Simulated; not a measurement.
Input of a run:

input.yaml

```yaml
crystal:
  lattice:
    - [3.8517263772, 0.0, 0.0]
    - [-1.9258631886, 3.3356928911, 0.0]
    - [0.0, 0.0, 7.125747]
  atoms:
    - { symbol: Sr, position: [0.0, 0.0, 0.0] }
    - { symbol: Mn, position: [0.3333333333, 0.6666666667, 0.612226], spin: 4.0 }
    - { symbol: Mn, position: [0.6666666667, 0.3333333333, 0.387774], spin: 4.0 }
    - { symbol: P, position: [0.3333333333, 0.6666666667, 0.294059] }
    - { symbol: P, position: [0.6666666667, 0.3333333333, 0.705941] }
hamiltonian:
  xc: blyp
  pseudopotentials: { kind: paw }
  dispersion: d4
magnetization:
  spin_polarized: true
kpoints:
  mp_grid: { grid: [8, 8, 4] }
scf:
  occupations: { method: fermi_dirac, width: 0.05 }
output:
  forces: true
  stress: true
relax:
  f_tol: 0.01
  max_steps: 40
  cell: { stress_tol: 0.05 }
```

Potentials or basis: built-in PAW.

The run is started by

```bash
$ dft run input.yaml --threads 2 --pin off --max-ram 5632MiB --backend cpu --events-out ev --progress --plain --runs-dir out
```

Problem. Predict the relaxed volume.

Solution. 18.01 Å³/atom.

Problem. Predict the site moments.

Solution. Sr +0.00; Mn +1.89; P -0.08 μB.

Forces on the atoms (eV/Å):
```
Sr   0.000  0.000  0.000
Mn   0.000  0.000  0.000
Mn   0.000  0.000  0.000
P    0.000  0.000  0.003
P    0.000  0.000 -0.003
```

Caveat: the plane-wave basis is chosen anew once the cell has moved, so the energies of steps on either side of that aren't comparable; only a ferromagnetic start was run, and an antiferromagnetic order may lie lower in energy; the PAW data sets come from PBE, with cores solved anew for the run's functional, which leaves a small shift of forces and pressure.

Cost: the BLYP+D4 cell relaxation behind this (5 atoms in its input) took 37 s of wall time on 2 threads of Intel Xeon Platinum 8375C (Ice Lake), with a peak memory of 0.56 GiB. The host was shared with other jobs. The program was a development build.
